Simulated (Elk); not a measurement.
Density of states of Na

```xyz
1
Lattice="-1.8883 1.8883 2.6373 1.8883 -1.8883 2.6373 1.8883 1.8883 -2.6373" Properties=species:S:1:pos:R:3 pbc="T T T"
Na    0.0000    0.0000    0.0000
```

The cell is the one relaxed in the Materials Project (mp-974558), not relaxed further here; entries there can be hypothetical.

Computed with DFT, PBE, all-electron APW+lo, Dirac cores, scalar-relativistic bands (Elk 11.2.3 with local patches).

The runs use a Γ-centred 11×11×11 k mesh, Fermi–Dirac smearing of 0.0544 eV, R·Kmax = 8 on the mean sphere radius, lmax = 10, no spin polarisation; Elk's stock basis has no local orbital for empty d or f shells, so empty levels can lie too high; no run of a second program bears this one out, and levels, gaps and moments can depend on Elk's basis and start.

States per eV and cell, averaged over 0.6 eV, from -3.2 to 5.9 eV, with energies (bin centres) from the Fermi level; empty bins are left out. The partial columns, the largest 4 alone, are parts inside the muffin-tin spheres by angular momentum, or the part between the spheres (interstitial), summed over atoms of an element.

```json
{"E (eV)": "-3.0", "total": "0.09", "interstitial": "0.08", "Na s": "0.01", "Na p": "0.00", "Na d": "0.00"}
{"E (eV)": "-2.4", "total": "0.21", "interstitial": "0.19", "Na s": "0.02", "Na p": "0.00", "Na d": "0.00"}
{"E (eV)": "-1.9", "total": "0.29", "interstitial": "0.26", "Na s": "0.03", "Na p": "0.01", "Na d": "0.00"}
{"E (eV)": "-1.3", "total": "0.35", "interstitial": "0.31", "Na s": "0.03", "Na p": "0.01", "Na d": "0.00"}
{"E (eV)": "-0.7", "total": "0.41", "interstitial": "0.36", "Na s": "0.03", "Na p": "0.01", "Na d": "0.00"}
{"E (eV)": "-0.1", "total": "0.50", "interstitial": "0.44", "Na s": "0.03", "Na p": "0.02", "Na d": "0.00"}
{"E (eV)": "0.5", "total": "0.58", "interstitial": "0.51", "Na s": "0.03", "Na p": "0.03", "Na d": "0.00"}
{"E (eV)": "1.0", "total": "0.53", "interstitial": "0.47", "Na s": "0.02", "Na p": "0.03", "Na d": "0.00"}
{"E (eV)": "1.6", "total": "0.56", "interstitial": "0.50", "Na s": "0.03", "Na p": "0.03", "Na d": "0.01"}
{"E (eV)": "2.2", "total": "0.53", "interstitial": "0.46", "Na s": "0.03", "Na p": "0.03", "Na d": "0.01"}
{"E (eV)": "2.8", "total": "0.78", "interstitial": "0.68", "Na s": "0.03", "Na p": "0.05", "Na d": "0.01"}
{"E (eV)": "3.3", "total": "0.62", "interstitial": "0.55", "Na s": "0.02", "Na p": "0.04", "Na d": "0.01"}
{"E (eV)": "3.9", "total": "0.72", "interstitial": "0.63", "Na s": "0.03", "Na p": "0.04", "Na d": "0.02"}
{"E (eV)": "4.5", "total": "0.72", "interstitial": "0.64", "Na s": "0.03", "Na p": "0.04", "Na d": "0.02"}
{"E (eV)": "5.1", "total": "0.74", "interstitial": "0.65", "Na s": "0.03", "Na p": "0.04", "Na d": "0.02"}
{"E (eV)": "5.7", "total": "0.76", "interstitial": "0.66", "Na s": "0.04", "Na p": "0.04", "Na d": "0.02"}
```

Task: Which of the resolved shells contributes most within 0.3 eV of the Fermi level?

Result: Na s, with 6 % of all states there; Na p follows with 5 %.

Run time: the Elk run behind this needed 58 s (wall time) on one thread (processor not recorded). The command was `OMP_NUM_THREADS=1 elk`.
